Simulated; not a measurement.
## Bands of BaClF

```
CELL_PARAMETERS angstrom
4.41831 0.00000 0.00000
0.00000 4.41831 0.00000
0.00000 0.00000 7.28097
ATOMIC_POSITIONS crystal
Ba 0.00000 0.50000 0.79500
Ba 0.50000 0.00000 0.20500
Cl 0.50000 0.00000 0.64864
Cl 0.00000 0.50000 0.35136
F 0.00000 0.00000 0.00000
F 0.50000 0.50000 0.00000
```

Atoms are numbered in the order listed.

The cell is the one relaxed in the Materials Project (mp-23432), not relaxed further here; entries there can be hypothetical.

Spin–orbit coupling is left out, though it moves levels of the heavy atoms by tenths of an eV or more.

Computed with an electronic-structure code, DFT, r2SCAN, all-electron LAPW, scalar-relativistic.

Sampling and basis: a Γ-centred 6×6×4 k mesh, Fermi–Dirac smearing of 0.02 eV, basis error target 0.5 meV/atom, no spin polarisation.

Points in fractions of the reciprocal vectors of this cell: Γ (0, 0, 0), X (0, 0.5, 0), M (0.5, 0.5, 0), Z (0, 0, 0.5), R (0, 0.5, 0.5), A (0.5, 0.5, 0.5). The path joins them by straight lines in the order Γ–X–M–Γ–Z–R–A–Z–X; legs that retrace an earlier one aren't tabulated. Energies are in eV from the top of the valence band.

(1) Is there a gap, and where are the band edges?

(2) List the levels between -20 and 8.5 eV at the symmetry points.

Results:

(1) 5.94 eV, direct at Γ.

(2) 
Γ: -13.12, -12.78, -9.87 (×2), -9.65, -9.62 (×2), -9.47, -2.43, -2.33, -2.29 (×2), -1.72 (×2), -1.03, -0.72 (×2), -0.07 (×2), 0.00, 5.94, 6.88, 7.58, 7.60, 7.98, 8.41
X: -13.03 (×2), -9.79 (×2), -9.69 (×2), -9.54 (×2), -2.26 (×2), -2.07 (×2), -1.94 (×2), -0.90 (×2), -0.68 (×2), -0.34 (×2), 7.32 (×2), 7.91 (×2)
M: -12.88 (×2), -9.94 (×2), -9.85 (×2), -9.70 (×2), -2.27 (×2), -1.74 (×2), -1.72 (×2), -1.22 (×2), -0.57 (×2), -0.27 (×2), 7.83 (×2), 7.92 (×2)
Z: -13.14, -12.77, -9.85 (×2), -9.64 (×2), -9.58, -9.49, -2.48, -2.33, -2.27 (×2), -1.79 (×2), -0.85, -0.58 (×2), -0.45, -0.15 (×2), 6.62, 6.64, 7.66, 8.12, 8.20
R: -13.04 (×2), -9.76 (×2), -9.69 (×2), -9.54 (×2), -2.23 (×2), -2.10 (×2), -2.06 (×2), -0.99 (×2), -0.63 (×2), -0.29 (×2), 7.49 (×2), 8.38 (×2)
A: -12.90 (×2), -9.98 (×2), -9.79 (×2), -9.66 (×2), -2.50 (×2), -1.74 (×2), -1.72 (×2), -1.23 (×2), -0.42 (×2), -0.26 (×2), 8.36 (×2), 8.47 (×2)

Time and hardware: the run behind this (6 atoms in its input) took 2.7 min (wall time) on 2 threads of Intel Xeon at 2.5 GHz (Skylake/Cascade Lake), with a peak memory of 0.9 GiB. Launch command: `dft run input.yaml --threads 2 --pin off --max-ram 6144MiB --backend cpu --events-out ev --progress --plain --runs-dir out`. The host was shared, so the time is rough. The program was a development build.
